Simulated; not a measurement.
**SnAs: properties at the relaxed cell**

This session takes SnAs and sets out to compute bands, density of states and charges, compare with the cell as listed and fit an equation of state.

The COD entry's cell or inner coordinates are ideal or old and differ from later refinements, so a difference from it is no clean test against experiment.

Computed with an electronic-structure code (DFT PBE, scalar-relativistic, plane waves, PAW, unless a step's input says otherwise).

1 further run of the same task is left out (set aside as unsound or not needed).

**1. The structure to begin with**

The structure is cubic, space group Fm-3m (No. 225). Conventional cell: a = 5.802 Å, b = 5.802 Å, c = 5.802 Å, α = 90.00°, β = 90.00°, γ = 90.00°. Sn (site symmetry m-3m) has 6 As at 2.90 Å as nearest neighbours. As (site symmetry m-3m) is surrounded by 6 Sn at 2.90 Å.

Structure file:

```
CELL_PARAMETERS angstrom
0.00000 2.90124 2.90124
2.90124 0.00000 2.90124
2.90124 2.90124 0.00000
ATOMIC_POSITIONS crystal
Sn 0.00000 0.00000 0.00000
As 0.50000 0.50000 0.50000
```

It is the result of an earlier relaxation at this level (volume 24.42 Å³/atom; gap on the mesh: none (metal)).

**2. Bands, states and charges**

File input.yaml:

```yaml
crystal:
  lattice:
    - [0.0, 2.9012385317, 2.9012385317]
    - [2.9012385317, 0.0, 2.9012385317]
    - [2.9012385317, 2.9012385317, 0.0]
  atoms:
    - { symbol: Sn, position: [0.0, 0.0, 0.0] }
    - { symbol: As, position: [0.5, 0.5, 0.5] }
basis:
  ecutwfc: 420
kpoints:
  mp_grid: { grid: [12, 12, 12] }
  band_path:
    path:
      - [[0.0, 0.0, 0.0], [0.5, 0.0, 0.5], [0.625, 0.25, 0.625]]
      - [[0.375, 0.375, 0.75], [0.0, 0.0, 0.0], [0.5, 0.5, 0.5], [0.5, 0.25, 0.75], [0.5, 0.0, 0.5]]
    npoints: 14
hamiltonian:
  xc: pbe
scf:
  occupations: { method: gaussian, width: 0.1 }
  n_extra_bands: 6
output:
  forces: true
  stress: true
  eigenvalues: true
  populations: true
  dos: { projected: true, de: 0.02, nscf_kmesh: { grid: [18, 18, 18] } }
  bader: true
```

Command:

```console
dft run input.yaml --threads 1 --pin off --max-ram 2560MiB --backend cpu --events-out ev --progress --plain --runs-dir out
```

Output, cut to the lines that bear on the results:

```text
Warning: RAYON_NUM_THREADS=1 ignored (pool sized by the plan → 1); use --threads N
scf.n_extra_bands = 6 over 15 filled bands (N_el = 29.0): the run solves 21 bands
[...]
Pseudopotentials: kind: paw
Pseudopotential: Sn, paw, valence charge 14, recommended cutoff 420 eV (normal), Sn.paw
Pseudopotential: As, paw, valence charge 15, recommended cutoff 420 eV (normal), As.paw
Functional definition: PBE
[...]
Crystal: 2 atoms, lattice volume = 48.841 Å³
Basis set: ecut = 420 eV, 941 PW (Γ), exchange–correlation on 60×60×60 points (8 copies of the dense FFT grid, shifted against one another)
Bands: 21, of which v1, the nominal top of the filled ones, is band 15 counted from 1 (14 counted from 0)
Symmetry: 48 space group operations
Space group: Fm-3m (ITA 225), of the structure as read, at distance tolerance 3.7e-5 Å
k-points: 72 of 1728
[...]
SCF iter   1: F=—  HF=-10880.477627 eV  |F-HF|=—  |Δ(HF+E_count)|=         —  Δρ=1.12e-3  dr2=9.17e-4  ethr=1.77e-3  ⟨swp⟩=5.9  Hψ=7425  notcnv=0  defer=2
[...]
SCF iter   7: F=-10880.476646 eV  HF=-10880.476646 eV  |F-HF|=2.53e-8  |Δ(HF+E_count)|=   1.72e-7  Δρ=8.40e-6  dr2=3.48e-8  ethr=3.45e-10  ⟨swp⟩=6.2  Hψ=7432  notcnv=0
[...]
NSCF: frozen V_eff on 86 k-points
NSCF: frozen V_eff on 195 k-points
SCF converged after 7 iterations
Free energy (F): -10880.476646 eV
[...]
E sigma→0 (E₀):  -10880.475495 eV
Entropy (-TS):   -0.002302 eV (-1.151 meV/atom)
Fermi energy:    10.456935 eV
[...]
--- Forces (eV/Å), atoms counted from 1 ---
  atom   1  Sn    -0.00000000    -0.00000000    -0.00000000
  atom   2  As     0.00000000     0.00000000    -0.00000000
[...]
--- Stress (GPa, compression-positive) ---
        0.045399      -0.000000      -0.000000
       -0.000000       0.045399       0.000000
       -0.000000      -0.000000       0.045399
  P = ⅓ Tr σ = 0.0454 GPa (0.454 kbar)
--- Band table (eV; the first three rows and the last of 72) ---
  k-point 0: bands = ["-25.0206", "-25.0206", "-25.0154", "-25.0154", "-25.0154", "-11.0959", "-11.0959", "-11.0898", "-11.0898", "-11.0898", "-2.4130", "7.5189", "9.4100", "9.4100", "9.4100", "15.7641", "15.7641", "15.7641", "16.5005", "16.5005", "16.5005"]
[...]
--- Löwdin populations: 2 sites ---
  site symbol       q [e]
     0     Sn     13.6608
     1     As     15.2798
  spilling = 0.002048 (of n_electrons = 29.000000)
--- Bader charges: 2 sites ---
  site symbol  charge [e]  shift [e]
     0     Sn      0.6674     0.0000
     1     As     -0.6674     0.0000
  estimated error of the sums over rays = 2.6e-4 e
```

It took 17 s on 1 thread of Intel Xeon Platinum 8488C (Sapphire Rapids), shared host; peak memory 0.46 GiB.

Per atom:

| atom | Löwdin electrons | Bader charge (e) | Bader volume (Å³) |
| --- | --- | --- | --- |
| Sn1 | 13.66 | +0.67 | 22.8 |
| As2 | 15.28 | -0.67 | 26.0 |

bands.tsv at the labelled points (eV, zero at the Fermi level; the bands nearest the Fermi level):

| point | band 12 | band 13 | band 14 | band 15 | band 16 | band 17 | band 18 | band 19 |
| --- | --- | --- | --- | --- | --- | --- | --- | --- |
| Γ | -2.94 | -1.05 | -1.05 | -1.05 | 5.31 | 5.31 | 5.31 | 6.04 |
| X | -5.56 | -5.54 | -3.14 | -3.14 | 2.86 | 7.23 | 7.23 | 8.68 |
| U | -7.04 | -5.04 | -2.53 | -1.77 | 4.51 | 4.86 | 5.96 | 7.51 |
| K | -7.04 | -5.04 | -2.53 | -1.77 | 4.51 | 4.86 | 5.96 | 7.51 |
| Γ | -2.94 | -1.05 | -1.05 | -1.05 | 5.31 | 5.31 | 5.31 | 6.04 |
| L | -8.26 | -0.59 | -0.59 | 0.85 | 1.38 | 1.38 | 2.20 | 9.64 |
| W | -6.94 | -4.59 | -4.59 | 0.81 | 2.10 | 5.97 | 5.97 | 8.52 |
| X | -5.56 | -5.54 | -3.14 | -3.14 | 2.86 | 7.23 | 7.23 | 8.68 |

Counts of states by energy window (eV from the Fermi level), total and by projection:

```
from  to  total  Sn 5s  Sn 5p  As 4s  As 4p
  -8  -7   0.88   0.51   0.02   0.05   0.29
  -7  -6   0.73   0.40   0.03   0.10   0.20
  -6  -5   0.34   0.12   0.05   0.06   0.11
  -5  -4   0.59   0.06   0.22   0.03   0.28
  -4  -3   0.97   0.05   0.36   0.03   0.52
  -3  -2   1.27   0.05   0.43   0.03   0.75
  -2  -1   1.25   0.07   0.35   0.03   0.79
  -1   0   0.92   0.10   0.22   0.03   0.55
   0   1   0.94   0.18   0.26   0.04   0.43
   1   2   0.57   0.03   0.38   0.05   0.09
   2   3   1.07   0.04   0.68   0.08   0.21
   3   4   1.22   0.05   0.51   0.04   0.29
   4   5   1.44   0.05   0.57   0.02   0.37
   5   6   1.25   0.03   0.49   0.01   0.33
```

Below -8 eV lie 22 or so more states.

**3. Back to the database's cell**

File input.yaml:

```yaml
crystal:
  lattice:
    - [0.0, 2.8405, 2.8405]
    - [2.8405, 0.0, 2.8405]
    - [2.8405, 2.8405, 0.0]
  atoms:
    - { symbol: Sn, position: [0.0, 0.0, 0.0] }
    - { symbol: As, position: [0.5, 0.5, 0.5] }
basis:
  ecutwfc: 420
kpoints:
  mp_grid: { grid: [12, 12, 12] }
hamiltonian:
  xc: pbe
scf:
  occupations: { method: gaussian, width: 0.1 }
output:
  forces: true
  stress: true
  eigenvalues: true
  populations: true
```

Command:

```console
dft run input.yaml --threads 1 --pin off --max-ram 2560MiB --backend cpu --events-out ev --progress --plain --runs-dir out
```

Output, cut to the lines that bear on the results:

```text
[...]
SCF converged after 6 iterations
Free energy (F): -10880.434506 eV
[...]
E sigma→0 (E₀):  -10880.433580 eV
Entropy (-TS):   -0.001851 eV (-0.926 meV/atom)
Fermi energy:    11.519000 eV
[...]
--- Forces (eV/Å), atoms counted from 1 ---
  atom   1  Sn    -0.00000000     0.00000000     0.00000000
  atom   2  As     0.00000000     0.00000000    -0.00000000
[...]
--- Stress (GPa, compression-positive) ---
        4.735163      -0.000000       0.000000
       -0.000000       4.735163       0.000000
        0.000000      -0.000000       4.735163
  P = ⅓ Tr σ = 4.7352 GPa (47.352 kbar)
--- Band table (eV; the first three rows and the last of 72) ---
  k-point 0: bands = ["-24.0725", "-24.0725", "-24.0657", "-24.0657", "-24.0657", "-10.1349", "-10.1349", "-10.1260", "-10.1260", "-10.1260", "-1.9021", "8.9642", "10.3277", "10.3277", "10.3277", "17.0538", "17.0538", "17.0538", "17.4909"]
[...]
--- Löwdin populations: 2 sites ---
  site symbol       q [e]
     0     Sn     13.6534
     1     As     15.2820
  spilling = 0.002229 (of n_electrons = 29.000000)
```

Run time: 3 s. Hardware: 1 thread of Intel Xeon Platinum 8488C (Sapphire Rapids), shared host; peak memory 0.42 GiB.

Per atom:

| atom | Löwdin electrons |
| --- | --- |
| Sn1 | 13.65 |
| As2 | 15.28 |

**4. The cell scaled to 0.97 of its volume**

Changes to input.yaml since step 3:

```diff
@@ -2,5 +2,5 @@
   lattice:
-    - [0.0, 2.8405, 2.8405]
-    - [2.8405, 0.0, 2.8405]
-    - [2.8405, 2.8405, 0.0]
+    - [0.0, 2.8719310882, 2.8719310882]
+    - [2.8719310882, 0.0, 2.8719310882]
+    - [2.8719310882, 2.8719310882, 0.0]
   atoms:
@@ -20,2 +20 @@
   eigenvalues: true
-  populations: true
```

Command:

```console
dft run input.yaml --threads 1 --pin off --max-ram 2560MiB --backend cpu --events-out ev --progress --plain --runs-dir out
```

Output, cut to the lines that bear on the results:

```text
Warning: RAYON_NUM_THREADS=1 ignored (pool sized by the plan → 1); use --threads N
[...]
Pseudopotentials: kind: paw
Pseudopotential: Sn, paw, valence charge 14, recommended cutoff 420 eV (normal), Sn.paw
Pseudopotential: As, paw, valence charge 15, recommended cutoff 420 eV (normal), As.paw
Functional definition: PBE
[...]
Crystal: 2 atoms, lattice volume = 47.375 Å³
Basis set: ecut = 420 eV, 941 PW (Γ), exchange–correlation on 60×60×60 points (8 copies of the dense FFT grid, shifted against one another)
Bands: 19, of which v1, the nominal top of the filled ones, is band 15 counted from 1 (14 counted from 0)
Symmetry: 48 space group operations
Space group: Fm-3m (ITA 225), of the structure as read, at distance tolerance 3.6e-5 Å
k-points: 72 of 1728
[...]
SCF iter   1: F=—  HF=-10880.467848 eV  |F-HF|=—  |Δ(HF+E_count)|=         —  Δρ=1.17e-3  dr2=8.08e-4  ethr=1.77e-3  ⟨swp⟩=5.6  Hψ=6545  notcnv=0
[...]
SCF iter   6: F=-10880.467026 eV  HF=-10880.467026 eV  |F-HF|=1.20e-8  |Δ(HF+E_count)|=   8.83e-8  Δρ=5.83e-6  dr2=1.34e-8  ethr=3.45e-10  ⟨swp⟩=6.6  Hψ=6592  notcnv=0
[...]
SCF converged after 6 iterations
Free energy (F): -10880.467026 eV
[...]
E sigma→0 (E₀):  -10880.466014 eV
Entropy (-TS):   -0.002022 eV (-1.011 meV/atom)
Fermi energy:    10.961304 eV
[...]
--- Forces (eV/Å), atoms counted from 1 ---
  atom   1  Sn    -0.00000000     0.00000000     0.00000000
  atom   2  As     0.00000000    -0.00000000    -0.00000000
[...]
--- Stress (GPa, compression-positive) ---
        2.119527       0.000000      -0.000000
        0.000000       2.119527       0.000000
       -0.000000       0.000000       2.119527
  P = ⅓ Tr σ = 2.1195 GPa (21.195 kbar)
--- Band table (eV; the first three rows and the last of 72) ---
  k-point 0: bands = ["-24.5724", "-24.5724", "-24.5665", "-24.5665", "-24.5665", "-10.6408", "-10.6408", "-10.6333", "-10.6333", "-10.6333", "-2.1709", "8.1996", "9.8430", "9.8430", "9.8430", "16.3743", "16.3743", "16.3743", "16.9683"]
[...]
```

Run time: 3.4 s. Hardware: 1 thread of Intel Xeon Platinum 8488C (Sapphire Rapids), shared host; peak memory 0.42 GiB.

**5. The cell scaled to 1.03 of its volume**

Changes to input.yaml since step 4:

```diff
@@ -2,5 +2,5 @@
   lattice:
-    - [0.0, 2.8719310882, 2.8719310882]
-    - [2.8719310882, 0.0, 2.8719310882]
-    - [2.8719310882, 2.8719310882, 0.0]
+    - [0.0, 2.9299655339, 2.9299655339]
+    - [2.9299655339, 0.0, 2.9299655339]
+    - [2.9299655339, 2.9299655339, 0.0]
   atoms:
```

Command:

```console
dft run input.yaml --threads 1 --pin off --max-ram 2560MiB --backend cpu --events-out ev --progress --plain --runs-dir out
```

Output, cut to the lines that bear on the results:

```text
[...]
SCF converged after 7 iterations
Free energy (F): -10880.468856 eV
[...]
E sigma→0 (E₀):  -10880.467636 eV
Entropy (-TS):   -0.002441 eV (-1.220 meV/atom)
Fermi energy:    9.979765 eV
[...]
--- Forces (eV/Å), atoms counted from 1 ---
  atom   1  Sn    -0.00000000     0.00000000     0.00000000
  atom   2  As     0.00000000    -0.00000000    -0.00000000
[...]
--- Stress (GPa, compression-positive) ---
       -1.699104       0.000000       0.000000
        0.000000      -1.699104      -0.000000
        0.000000       0.000000      -1.699104
  P = ⅓ Tr σ = -1.6991 GPa (-16.991 kbar)
--- Band table (eV; the first three rows and the last of 72) ---
  k-point 0: bands = ["-25.4442", "-25.4442", "-25.4397", "-25.4397", "-25.4397", "-11.5277", "-11.5277", "-11.5228", "-11.5228", "-11.5228", "-2.6431", "6.8800", "9.0020", "9.0020", "9.0020", "15.1868", "15.1868", "15.1868", "16.0593"]
[...]
```

Run time: 3 s. Hardware: 1 thread of Intel Xeon Platinum 8488C (Sapphire Rapids), shared host; peak memory 0.43 GiB.

**6. The cell scaled to 0.94 of its volume**

Changes to input.yaml since step 5:

```diff
@@ -2,5 +2,5 @@
   lattice:
-    - [0.0, 2.9299655339, 2.9299655339]
-    - [2.9299655339, 0.0, 2.9299655339]
-    - [2.9299655339, 2.9299655339, 0.0]
+    - [0.0, 2.8420129637, 2.8420129637]
+    - [2.8420129637, 0.0, 2.8420129637]
+    - [2.8420129637, 2.8420129637, 0.0]
   atoms:
```

Command:

```console
dft run input.yaml --threads 1 --pin off --max-ram 2560MiB --backend cpu --events-out ev --progress --plain --runs-dir out
```

Output, cut to the lines that bear on the results:

```text
[...]
SCF converged after 6 iterations
Free energy (F): -10880.436641 eV
[...]
E sigma→0 (E₀):  -10880.435715 eV
Entropy (-TS):   -0.001853 eV (-0.926 meV/atom)
Fermi energy:    11.491708 eV
[...]
--- Forces (eV/Å), atoms counted from 1 ---
  atom   1  Sn    -0.00000000     0.00000000     0.00000000
  atom   2  As     0.00000000    -0.00000000     0.00000000
[...]
--- Stress (GPa, compression-positive) ---
        4.599146      -0.000000       0.000000
        0.000000       4.599146      -0.000000
       -0.000000       0.000000       4.599146
  P = ⅓ Tr σ = 4.5991 GPa (45.991 kbar)
--- Band table (eV; the first three rows and the last of 72) ---
  k-point 0: bands = ["-24.0970", "-24.0970", "-24.0902", "-24.0902", "-24.0902", "-10.1597", "-10.1597", "-10.1508", "-10.1508", "-10.1508", "-1.9153", "8.9265", "10.3039", "10.3039", "10.3039", "17.0205", "17.0205", "17.0205", "17.4652"]
[...]
```

It took 2.6 s on 1 thread of Intel Xeon Platinum 8488C (Sapphire Rapids), shared host; peak memory 0.42 GiB.

**7. The cell scaled to 1.06 of its volume**

Changes to input.yaml since step 6:

```diff
@@ -2,5 +2,5 @@
   lattice:
-    - [0.0, 2.8420129637, 2.8420129637]
-    - [2.8420129637, 0.0, 2.8420129637]
-    - [2.8420129637, 2.8420129637, 0.0]
+    - [0.0, 2.9581400078, 2.9581400078]
+    - [2.9581400078, 0.0, 2.9581400078]
+    - [2.9581400078, 2.9581400078, 0.0]
   atoms:
@@ -20 +20,5 @@
   eigenvalues: true
+  write_density: true
+  write_potential: true
+  elf: true
+  volumetric_format: npy
```

Command:

```console
dft run input.yaml --threads 1 --pin off --max-ram 2560MiB --backend cpu --events-out ev --progress --plain --runs-dir out
```

Output, cut to the lines that bear on the results:

```text
Warning: RAYON_NUM_THREADS=1 ignored (pool sized by the plan → 1); use --threads N
[...]
Pseudopotentials: kind: paw
Pseudopotential: Sn, paw, valence charge 14, recommended cutoff 420 eV (normal), Sn.paw
Pseudopotential: As, paw, valence charge 15, recommended cutoff 420 eV (normal), As.paw
Functional definition: PBE
[...]
Crystal: 2 atoms, lattice volume = 51.771 Å³
Basis set: ecut = 420 eV, 965 PW (Γ), exchange–correlation on 60×60×60 points (8 copies of the dense FFT grid, shifted against one another)
Bands: 19, of which v1, the nominal top of the filled ones, is band 15 counted from 1 (14 counted from 0)
Symmetry: 48 space group operations
Space group: Fm-3m (ITA 225), of the structure as read, at distance tolerance 3.7e-5 Å
k-points: 72 of 1728
[...]
SCF iter   1: F=—  HF=-10880.447592 eV  |F-HF|=—  |Δ(HF+E_count)|=         —  Δρ=1.23e-3  dr2=1.25e-3  ethr=1.77e-3  ⟨swp⟩=5.8  Hψ=6673  notcnv=0
[...]
SCF iter   7: F=-10880.446390 eV  HF=-10880.446390 eV  |F-HF|=9.70e-9  |Δ(HF+E_count)|=   2.24e-7  Δρ=6.14e-6  dr2=2.31e-8  ethr=3.45e-10  ⟨swp⟩=6.9  Hψ=8771  notcnv=0
[...]
SCF converged after 7 iterations
Free energy (F): -10880.446390 eV
[...]
E sigma→0 (E₀):  -10880.445183 eV
Entropy (-TS):   -0.002413 eV (-1.207 meV/atom)
Fermi energy:    9.531025 eV
[...]
--- Forces (eV/Å), atoms counted from 1 ---
  atom   1  Sn    -0.00000000     0.00000000    -0.00000000
  atom   2  As     0.00000000    -0.00000000    -0.00000000
[...]
--- Stress (GPa, compression-positive) ---
       -3.172470       0.000000      -0.000000
        0.000000      -3.172470      -0.000000
       -0.000000       0.000000      -3.172470
  P = ⅓ Tr σ = -3.1725 GPa (-31.725 kbar)
--- Band table (eV; the first three rows and the last of 72) ---
  k-point 0: bands = ["-25.8456", "-25.8456", "-25.8416", "-25.8416", "-25.8416", "-11.9378", "-11.9378", "-11.9340", "-11.9340", "-11.9340", "-2.8621", "6.2793", "8.6169", "8.6169", "8.6169", "14.6396", "14.6396", "14.6396", "15.6424"]
[...]
```

It took 4.3 s on 1 thread of Intel Xeon Platinum 8488C (Sapphire Rapids), shared host; peak memory 0.4 GiB.

Axes a, b and c in the maps are those of this run's conventional cell (a, b, c = 5.916, 5.916, 5.916 Å).

Density in a lattice plane of the grid's cell (edges 5.92 and 5.92 Å, at 0.000 of the third edge), which holds Sn and As.

Values in e/Å³, 12 rows by 12 columns:
```
 5.71  2.23  0.35  0.20  0.36  2.01  7.35  2.01  0.36  0.20  0.35  2.23
 0.55  0.35  0.15  0.10  0.17  0.36  0.51  0.36  0.17  0.10  0.15  0.35
 0.26  0.20  0.10  0.07  0.10  0.20  0.26  0.20  0.10  0.07  0.10  0.20
 0.51  0.36  0.17  0.10  0.15  0.35  0.55  0.35  0.15  0.10  0.17  0.36
 7.35  2.01  0.36  0.20  0.35  2.23  5.71  2.23  0.35  0.20  0.36  2.01
29.33  7.35  0.51  0.26  0.55  5.71 16.59  5.71  0.55  0.26  0.51  7.35
 7.35  2.01  0.36  0.20  0.35  2.23  5.71  2.23  0.35  0.20  0.36  2.01
 0.51  0.36  0.17  0.10  0.15  0.35  0.55  0.35  0.15  0.10  0.17  0.36
 0.26  0.20  0.10  0.07  0.10  0.20  0.26  0.20  0.10  0.07  0.10  0.20
 0.55  0.35  0.15  0.10  0.17  0.36  0.51  0.36  0.17  0.10  0.15  0.35
 5.71  2.23  0.35  0.20  0.36  2.01  7.35  2.01  0.36  0.20  0.35  2.23
16.59  5.71  0.55  0.26  0.51  7.35 29.33  7.35  0.51  0.26  0.55  5.71
```
Columns run along the first of these edges and rows up along the second, over one cell in 12 and 12 even steps from the bottom left corner. Atoms in the plane (fractional): Sn at (0.00, 0.00), Sn at (0.50, 0.50), As at (0.00, 0.50), As at (0.50, 0.00).

ELF in the same plane.

Ten even steps from '0' (0.00) to '9' (0.68):
```
002445799974347999754420
224445689998789998654442
444444457999999975444444
555432225789998752223455
776531113567776531113567
998752223455555432225789
999975444444444444457999
789998654442224445689998
347999754420002445799974
435999754310001345799953
347999754420002445799974
789998654442224445689998
999975444444444444457999
998752223455555432225789
776531113567776531113567
555432225789998752223455
444444457999999975444444
224445689998789998654442
002445799974347999754420
001345799953435999754310
```
Columns run along the first of these edges and rows up along the second, over one cell in 24 and 20 even steps from the bottom left corner. Atoms in the plane (fractional): Sn at (0.00, 0.00), Sn at (0.50, 0.50), As at (0.00, 0.50), As at (0.50, 0.00).

Both are smooth fields of the valence electrons: close to the nuclei they are not physical.

Maxima of ELF outside the ion cores: 0.68 in the shell around As, 1.0 Å from As.

(Part 1 of 2 ends here.)
